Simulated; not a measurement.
# AuCClO: short molecular dynamics at 450 K

These are results of an electronic-structure code, DFT PBEsol, scalar-relativistic, plane waves, PAW, not measurements. Settings: plane waves to 420 eV, k-mesh 2×2×1 (shifted by 0.5, 0.5, 0.0 steps), Fermi–Dirac smearing 0.039 eV. The mesh is coarse. Spin–orbit coupling is left out, which matters for the heavy elements here. No spin polarisation.

16 atoms, starting at 1.01 times the perfect crystal's volume (space group Cmcm, the cell as given, not relaxed at this level); Langevin thermostat and barostat at 450 K (friction 0.005 fs⁻¹), target pressure 0 GPa; 46 steps of 2 fs. The run is short and not equilibrated. The steps keep the starting cell's plane waves.

First frame:

```
C Au Cl O
1.0
     4.48780    0.00000    5.59944
     4.48780    0.00000   -5.59944
    -2.24390    8.37443    0.00000
C Au Cl O
4 4 4 4
Cartesian
  4.4878 2.0329 -4.1996
  4.4878 2.0329 1.3999
  2.2439 6.3415 4.1996
  2.2439 6.3415 -1.3999
  4.4878 3.9526 -4.1996
  4.4878 3.9526 1.3999
  2.2439 4.4218 4.1996
  2.2439 4.4218 -1.3999
  6.7317 2.1452 -1.3999
  2.2439 2.1452 -1.3999
  0.0000 6.2292 1.3999
  4.4878 6.2292 1.3999
  4.4878 0.8840 -4.1996
  4.4878 0.8840 1.3999
  2.2439 7.4904 4.1996
  2.2439 7.4904 -1.3999
```

* Mean temperature over the second half: 313 K
* Mean pressure over the second half (kinetic part included): -0.2 GPa
* Mean potential energy above the perfect crystal (as given, at volume ratio 1; besides heat the difference comes from the crystal's own forces of up to 1.00 eV/Å and pressure of -2.5 GPa; its own run had another smearing, without effect beside its gap): 20 meV/atom
* Mean volume over the second half: 24.99 Å³/atom
* Mean-square drift of Au from first to last step (mean shift of all atoms removed): 0.06 Å²
* Mean-square drift of C from first to last step (mean shift of all atoms removed): 0.08 Å²
* Mean-square drift of Cl from first to last step (mean shift of all atoms removed): 0.04 Å²
* Mean-square drift of O from first to last step (mean shift of all atoms removed): 0.20 Å²

Pair distribution functions g(r), second half of the run, up to half the cell's height:

```tsv
r (Å)	Au-Au	Au-C	Au-Cl	Au-O
1.05	0.0	0.0	0.0	0.0
1.15	0.0	0.0	0.0	0.0
1.25	0.0	0.0	0.0	0.0
1.35	0.0	0.0	0.0	0.0
1.45	0.0	0.0	0.0	0.0
1.55	0.0	0.0	0.0	0.0
1.65	0.0	0.0	0.0	0.0
1.75	0.0	0.0	0.0	0.0
1.85	0.0	11.1	0.0	0.0
1.95	0.0	10.9	0.0	0.0
2.05	0.0	0.0	0.0	0.0
2.15	0.0	0.0	5.9	0.0
2.25	0.0	0.0	9.3	0.0
2.35	0.0	0.0	0.9	0.0
2.45	0.0	0.0	0.0	0.0
2.55	0.0	0.0	0.0	0.0
2.65	0.0	0.0	0.0	0.0
2.75	0.0	0.0	0.0	0.0
2.85	0.0	0.0	0.0	0.0
2.95	0.0	0.0	0.0	2.5
3.05	0.0	0.0	0.0	6.2
3.15	0.0	0.0	0.0	0.0
3.25	1.2	0.0	0.0	0.0
3.35	2.5	0.0	0.0	0.0
```

Along the run (potential energy from its first value; pressure with the kinetic part):

```csv
t (fs),T (K),ΔE_pot (meV/atom),P (GPa)
0.0,422,0.0,-2.8
2.0,420,1.6,-2.5
4.0,358,5.3,-2.1
6.0,356,6.8,-2.0
8.0,366,6.2,-2.1
10.0,360,7.8,-2.5
12.0,355,11.0,-2.7
14.0,365,11.6,-2.6
16.0,367,10.6,-2.1
18.0,352,11.1,-1.4
20.0,339,13.0,-0.7
22.0,338,12.9,-0.3
24.0,340,10.6,-0.5
26.0,337,10.6,-0.7
28.0,322,11.9,-0.8
30.0,350,10.2,-0.5
32.0,368,7.0,0.1
34.0,372,6.2,0.7
36.0,370,5.9,1.0
38.0,381,4.0,0.9
40.0,386,3.1,0.7
42.0,364,4.8,0.5
44.0,370,6.0,0.5
46.0,370,6.3,0.7
48.0,340,7.6,1.0
50.0,314,9.7,1.1
52.0,334,10.8,1.1
54.0,352,11.2,0.8
56.0,343,12.6,0.5
58.0,318,13.9,0.2
60.0,335,14.4,0.0
62.0,324,14.5,-0.1
64.0,332,14.2,-0.2
66.0,348,15.2,-0.2
68.0,339,16.5,-0.3
70.0,327,16.9,-0.6
72.0,312,17.4,-0.8
74.0,290,18.6,-1.0
76.0,289,19.4,-1.0
78.0,299,19.1,-1.0
80.0,296,19.1,-0.8
82.0,262,20.0,-0.7
84.0,274,20.4,-0.8
86.0,284,20.5,-0.8
88.0,265,20.8,-0.7
90.0,281,20.4,-0.5
92.0,288,19.8,-0.1
```

Wall time of the runs with 16 atoms in the input: PBEsol single point, 2.1 s; PBEsol dynamics run, 68 s. They ran on 4 threads (processor not recorded). Launch command: `dft run input.yaml --threads 4 --pin off --max-ram 5120MiB --backend cpu --events-out ev --progress --plain --runs-dir out`. This isn't a like-for-like benchmark. The program was a development build.
